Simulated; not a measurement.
# C: a response run at many settings, part 2 of 2

This session takes C and sets out to test how the response depends on the settings, sound and unsound.

DFT PBE+D3(BJ), scalar-relativistic, plane waves, PAW. The steps go on from the part before.

## Step 7: Changed: collinear spin, 1 μB on the first atom

The COD entry's cell or inner coordinates are ideal or old and differ from later refinements, so a difference from it is no clean test against experiment.

Contents of input.yaml:

```yaml
crystal:
  lattice:
    - [2.4649796689, 0.0, 0.0]
    - [-1.2324898345, 2.1347350131, 0.0]
    - [0.0, 0.0, 6.7384331569]
  atoms:
    - { symbol: C, position: [0.0, 0.0, 0.0025], spin: 1.0 }
    - { symbol: C, position: [0.0, 0.0, 0.5025] }
    - { symbol: C, position: [0.3333333333, 0.6666666667, 0.0025] }
    - { symbol: C, position: [0.6666666667, 0.3333333333, 0.5025] }
basis:
  ecutwfc: 420
kpoints:
  mp_grid: { grid: [18, 18, 6] }
hamiltonian:
  xc: pbe
  dispersion: d3bj
scf:
  occupations: { method: fermi_dirac, width: 0.15 }
output:
  eigenvalues: true
  populations: true
magnetization:
  spin_polarized: true
phonons:
  method: dfpt
```

Command:

```sh
dft run input.yaml --threads 1 --pin off --max-ram 3072MiB --backend cpu --events-out ev --progress --plain --runs-dir out
```

What it wrote (excerpt; [...] marks lines left out):

```text
Warning: crystal.symmetry: narrowed to the stabiliser of the run's FFT grids — unitary ops 12 → 6. A phonons.method: dfpt run fills in the rows of the dynamical matrix that it does not solve by its symmetry operations, which is exact only for operations that map its FFT grids onto [...]
Warning: RAYON_NUM_THREADS=1 ignored (pool sized by the plan → 1); use --threads N
[...]
Pseudopotentials: kind: paw
Pseudopotential: C, paw, valence charge 4, recommended cutoff 420 eV (normal), C.paw
Functional definition: PBE
[...]
Crystal: 4 atoms, lattice volume = 35.458 Å³
Basis set: ecut = 420 eV, 665 PW (Γ), exchange–correlation on 36×36×96 points (8 copies of the dense FFT grid, shifted against one another)
Bands: 13, of which v1, the nominal top of the filled ones, is band 8 counted from 1 (7 counted from 0)
Symmetry: 12 space group operations
Space group: P-6m2 (ITA 187), of the structure as read, at distance tolerance 3.3e-5 Å
Magnetic group: BNS 187.209 (UNI 1439), of the structure as read, at distance tolerance 3.3e-5 Å
[...]
--- Phonons (Γ-DFPT): 4 representative perturbations + reference, on 524 of 1944 k-points (Σ response iterations 12) ---
  ASR residual: 2.364e-5 → 0.000e0 eV/Å²; symmetrization residual: 8.644e-7 eV/Å²
  The last average, over the group as it would stand without the narrowing to the FFT grids, took up to 7.105e-15 eV/Å² of the zone centre's force constants
  pairwise dispersion correction: d3bj (s6 = 1.0, s8 = 0.7875, a1 = 0.4289, a2_bohr = 4.4407), with the weights of each atom's references fixed at the reference crystal's, and the forces and stress that the weights' published response gives there kept as a pressure on the atom's counted [...]
  ASR residual per site (eV/Å²): 1.21e-5 1.21e-5 2.36e-5 2.36e-5
  Γ frequencies (cm⁻¹): 0.00 0.00 0.00 38.38 38.38 119.92 866.40 870.67 1558.54 1558.54 1562.84 1562.84
  non-analytic LO–TO correction: not included (Born effective charges unavailable; polar crystals: no LO–TO splitting at Γ)
--- Löwdin populations: 4 sites ---
  site symbol       q [e]    m [muB]
     0      C      3.9622     0.0000
     1      C      3.9622     0.0000
     2      C      3.9686     0.0000
     3      C      3.9686     0.0000
  spilling = 0.008647 (of n_electrons = 16.000000)
```

Run time: 64 s. Hardware: 1 thread of AMD EPYC 9R45 (Zen 5), shared host; peak memory 1.4 GiB.

## Step 8: The same with k mesh 1×1×1

Contents of input.yaml:

```yaml
crystal:
  lattice:
    - [2.4649796689, 0.0, 0.0]
    - [-1.2324898345, 2.1347350131, 0.0]
    - [0.0, 0.0, 6.7384331569]
  atoms:
    - { symbol: C, position: [0.0, 0.0, 0.0025] }
    - { symbol: C, position: [0.0, 0.0, 0.5025] }
    - { symbol: C, position: [0.3333333333, 0.6666666667, 0.0025] }
    - { symbol: C, position: [0.6666666667, 0.3333333333, 0.5025] }
basis:
  ecutwfc: 420
kpoints:
  mp_grid: { grid: [1, 1, 1] }
hamiltonian:
  xc: pbe
  dispersion: d3bj
scf:
  occupations: { method: fermi_dirac, width: 0.15 }
  max_iter: 70
output:
  eigenvalues: true
phonons:
  method: dfpt
```

Command:

```sh
dft run input.yaml --threads 1 --pin off --max-ram 3072MiB --backend cpu --events-out ev --progress --plain --runs-dir out
```

What it wrote (excerpt; [...] marks lines left out):

```text
[...]
DFPT response loops at Γ: preconditioner auto → none (the input reference at scf.mixing.eps_inf says where Resta's filter doesn't serve); β = 0.50; Broyden in place of MSR1
SCF converged after 8 iterations
Free energy (F): -990.298767 eV
[...]
E sigma→0 (E₀):  -990.298767 eV
Entropy (-TS):   -0.000000 eV (-0.000 meV/atom)
Fermi energy:    8.022226 eV
[...]
--- Band table (eV) ---
  k-point 0: bands = ["-12.1735", "-11.8511", "-1.3549", "0.7272", "4.7699", "4.7699", "4.7890", "4.7890", "11.0568", "15.9108", "15.9108", "15.9660"]
--- Phonons (Γ-DFPT): 4 representative perturbations + reference, on 1 of 1 k-point (Σ response iterations 24) ---
  ASR residual: 3.041e-5 → 0.000e0 eV/Å²; symmetrization residual: 2.645e-6 eV/Å²
  The last average, over the group as it would stand without the narrowing to the FFT grids, took up to 5.684e-14 eV/Å² of the zone centre's force constants
  pairwise dispersion correction: d3bj (s6 = 1.0, s8 = 0.7875, a1 = 0.4289, a2_bohr = 4.4407), with the weights of each atom's references fixed at the reference crystal's, and the forces and stress that the weights' published response gives there kept as a pressure on the atom's counted [...]
  ASR residual per site (eV/Å²): 3.04e-5 3.04e-5 1.34e-5 1.34e-5
  Γ frequencies (cm⁻¹): 0.00 0.00 0.00 9.71 9.71 209.00 1282.75 1283.82 2241.21 2241.21 2241.90 2241.90
  non-analytic LO–TO correction: not included (Born effective charges unavailable; polar crystals: no LO–TO splitting at Γ)
```

Run time: 0.51 s. Hardware: 1 thread of AMD EPYC 9R45 (Zen 5), shared host; peak memory 0.36 GiB.

## Step 9: Changed: symmetry detection off

Changes to input.yaml since step 8:

```diff
@@ -10,2 +10,3 @@
     - { symbol: C, position: [0.6666666667, 0.3333333333, 0.5025] }
+  symmetry: { detect: false }
 basis:
@@ -13,3 +14,3 @@
 kpoints:
-  mp_grid: { grid: [1, 1, 1] }
+  mp_grid: { grid: [18, 18, 6] }
 hamiltonian:
@@ -19,3 +20,2 @@
   occupations: { method: fermi_dirac, width: 0.15 }
-  max_iter: 70
 output:
```

Command:

```sh
dft run input.yaml --threads 1 --pin off --max-ram 3072MiB --backend cpu --events-out ev --progress --plain --runs-dir out
```

What it wrote (excerpt; [...] marks lines left out):

```text
Warning: RAYON_NUM_THREADS=1 ignored (pool sized by the plan → 1); use --threads N
[...]
[... 3 set-up lines as earlier in the session ...]
[...]
Crystal: 4 atoms, lattice volume = 35.458 Å³
Basis set: ecut = 420 eV, 665 PW (Γ), exchange–correlation on 36×36×96 points (8 copies of the dense FFT grid, shifted against one another)
Bands: 12, of which v1, the nominal top of the filled ones, is band 8 counted from 1 (7 counted from 0)
Symmetry: 1 space group operations
k-points: 976 of 1944 (time reversal used)
[...]
SCF iter   1: F=—  HF=-1004.341540 eV  |F-HF|=—  |Δ(HF+E_count)|=         —  Δρ=2.60e-3  dr2=2.01e-3  ethr=1.77e-3  ⟨swp⟩=5.4  Hψ=63376  notcnv=0
[...]
SCF iter   8: F=-1004.342068 eV  HF=-1004.342068 eV  |F-HF|=1.36e-12  |Δ(HF+E_count)|=  3.82e-10  Δρ=8.11e-8  dr2=1.10e-12  ethr=1.00e-12  ⟨swp⟩=5.3  Hψ=61167  notcnv=0
[...]
--- Phonons (Γ-DFPT): 12 representative perturbations + reference, on 976 of 1944 k-points (Σ response iterations 36) ---
  k mesh reduced under 1 symmetry operation, with k and −k counted as one. Each operation leaves every solved perturbation unchanged. A smaller set is not used because the run's symmetry group and k mesh have no further operation
  ASR residual: 5.691e-5 → 0.000e0 eV/Å²; symmetrization residual: 3.532e-7 eV/Å²
  pairwise dispersion correction: d3bj (s6 = 1.0, s8 = 0.7875, a1 = 0.4289, a2_bohr = 4.4407), with the weights of each atom's references fixed at the reference crystal's, and the forces and stress that the weights' published response gives there kept as a pressure on the atom's counted [...]
  ASR residual per site (eV/Å²): 5.69e-5 5.48e-5 3.24e-5 3.31e-5
  Γ frequencies (cm⁻¹): 0.00 0.00 0.00 38.38 38.38 119.92 866.40 870.67 1558.54 1558.54 1562.84 1562.84
  non-analytic LO–TO correction: not included (Born effective charges unavailable; polar crystals: no LO–TO splitting at Γ)
```

Run time: 2.5 min. Hardware: 1 thread of AMD EPYC 9R45 (Zen 5), shared host; peak memory 1.6 GiB.

## Step 10: The same with cutoff 500 eV

Changes to input.yaml since step 9:

```diff
@@ -10,5 +10,4 @@
     - { symbol: C, position: [0.6666666667, 0.3333333333, 0.5025] }
-  symmetry: { detect: false }
 basis:
-  ecutwfc: 420
+  ecutwfc: 500
 kpoints:
```

Command:

```sh
dft run input.yaml --threads 1 --pin off --max-ram 3072MiB --backend cpu --events-out ev --progress --plain --runs-dir out
```

What it wrote (excerpt; [...] marks lines left out):

```text
Warning: crystal.symmetry: narrowed to the stabiliser of the run's FFT grids — unitary ops 24 → 12. A phonons.method: dfpt run fills in the rows of the dynamical matrix that it does not solve by its symmetry operations, which is exact only for operations that map its FFT grids onto [...]
Warning: RAYON_NUM_THREADS=1 ignored (pool sized by the plan → 1); use --threads N
[...]
[... 3 set-up lines as earlier in the session ...]
[...]
Crystal: 4 atoms, lattice volume = 35.458 Å³
Basis set: ecut = 500 eV, 919 PW (Γ), exchange–correlation on 36×36×100 points (8 copies of the dense FFT grid, shifted against one another)
Bands: 12, of which v1, the nominal top of the filled ones, is band 8 counted from 1 (7 counted from 0)
[... 1 set-up line as earlier in the session ...]
k-points: 524 of 1944 (irreducible under 2 space group operations, time reversal used)
[...]
E sigma→0 (E₀):  -1004.350394 eV
Entropy (-TS):   -0.005194 eV (-1.298 meV/atom)
Fermi energy:    6.941264 eV
[...]
--- Band table (eV; the first three rows and the last of 524) ---
  k-point 0: bands = ["-12.7130", "-12.4225", "-1.5645", "0.3590", "3.9132", "3.9132", "3.9308", "3.9308", "11.1882", "15.2741", "15.2741", "15.3244"]
[...]
--- Phonons (Γ-DFPT): 4 representative perturbations + reference, on 524 of 1944 k-points (Σ response iterations 12) ---
  ASR residual: 9.711e-5 → 0.000e0 eV/Å²; symmetrization residual: 4.922e-7 eV/Å²
  The last average, over the group as it would stand without the narrowing to the FFT grids, took up to 4.263e-14 eV/Å² of the zone centre's force constants
  pairwise dispersion correction: d3bj (s6 = 1.0, s8 = 0.7875, a1 = 0.4289, a2_bohr = 4.4407), with the weights of each atom's references fixed at the reference crystal's, and the forces and stress that the weights' published response gives there kept as a pressure on the atom's counted [...]
  ASR residual per site (eV/Å²): 9.71e-5 9.71e-5 6.26e-5 6.26e-5
  Γ frequencies (cm⁻¹): 0.00 0.00 0.00 38.99 38.99 121.56 866.43 870.75 1557.76 1557.76 1562.07 1562.07
  non-analytic LO–TO correction: not included (Born effective charges unavailable; polar crystals: no LO–TO splitting at Γ)
```

It took 40 s on 1 thread of AMD EPYC 9R45 (Zen 5), shared host; peak memory 1.2 GiB.

## Step 11: Cost and shift, setting by setting

The optical modes at Γ (cm⁻¹, by rank, no LO field; i: imaginary), the largest shift from the reference and the CPU time:

| setting | mode 1 | mode 3 | mode 6 | mode 8 | largest shift (cm⁻¹) | CPU time |
| --- | --- | --- | --- | --- | --- | --- |
| reference settings | 38 | 120 | 1559 | 1563 | 0 | 31 s |
| k mesh 6×6×2 | 15 | 98 | 1437 | 1438 | 124.6 | 2.1 s |
| occupations gaussian, width 0.005 eV | 19 | 25 | 1475 | 1479 | 94.8 | 30 s |
| finite displacements of 0.003 Å in the cell itself | 38 | 120 | 1559 | 1563 | 0.0 | 31 s |
| occupations gaussian, width 0.3 eV | 38 | 120 | 1558 | 1562 | 0.7 | 32 s |
| collinear spin, 1 μB on the first atom | 38 | 120 | 1559 | 1563 | 0.0 | 64 s |
| k mesh 1×1×1 | 10 | 209 | 2241 | 2242 | 682.7 | 0.51 s |
| symmetry detection off | 38 | 120 | 1559 | 1563 | 0.0 | 2.5 min |
| cutoff 500 eV | 39 | 122 | 1558 | 1562 | 1.6 | 40 s |

## Step 12: Summary of results

What follows sums up all 2 parts.

```
          quantity                      value
optical modes at Γ            38 to 1563 cm⁻¹
    settings tried                          8
  without a result                          0
     largest shift  682.7 cm⁻¹ (k mesh 1×1×1)
```

In words: No zone-centre mode is imaginary. That tests stability at Γ alone. Largest effect: k mesh 1×1×1 (682.7 cm⁻¹). Finer settings test the reference itself: cutoff 500 eV shifts it by 1.6 cm⁻¹. In a metal such response values depend on mesh and smearing, which were not converged here.
